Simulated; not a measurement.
A run of the program:

Contents of input.yaml:

```yaml
crystal:
  lattice:
    - [0.0, 3.6610350593, 3.6610350593]
    - [3.6610350593, 0.0, 3.6610350593]
    - [3.6610350593, 3.6610350593, 0.0]
  atoms:
    - { symbol: Cs, position: [0.0, 0.0, 0.0] }
    - { symbol: Br, position: [0.5, 0.5, 0.5] }
kpoints:
  mp_grid: { grid: [5, 5, 5] }
scf:
  occupations: { method: fermi_dirac, width: 0.05 }
hamiltonian:
  xc: pbe
  pseudopotentials: { kind: all_electron, lapw: { basis_error: 0.001 } }
magnetization:
  noncollinear: true
  spin_orbit: true
output:
  forces: true
  stress: true
relax:
  f_tol: 0.005
  max_steps: 60
  cell: {}
```

Potentials or basis: all-electron LAPW, relativistic spinors.

The run is started by

```sh
$ dft run input.yaml --threads 1 --pin off --max-ram 3072MiB --backend cpu --events-out ev --progress --plain --runs-dir out
```

Hardware: 1 thread of AMD EPYC 7571, on a shared host.

Task: Estimate the wall time of this run.

Result: It took 2.1 min on 1 thread of AMD EPYC 7571, on a shared host, peak memory 0.39 GiB. Counts: scf iterations 21, plane waves 283, k points 10, bands 60, ion steps 4.
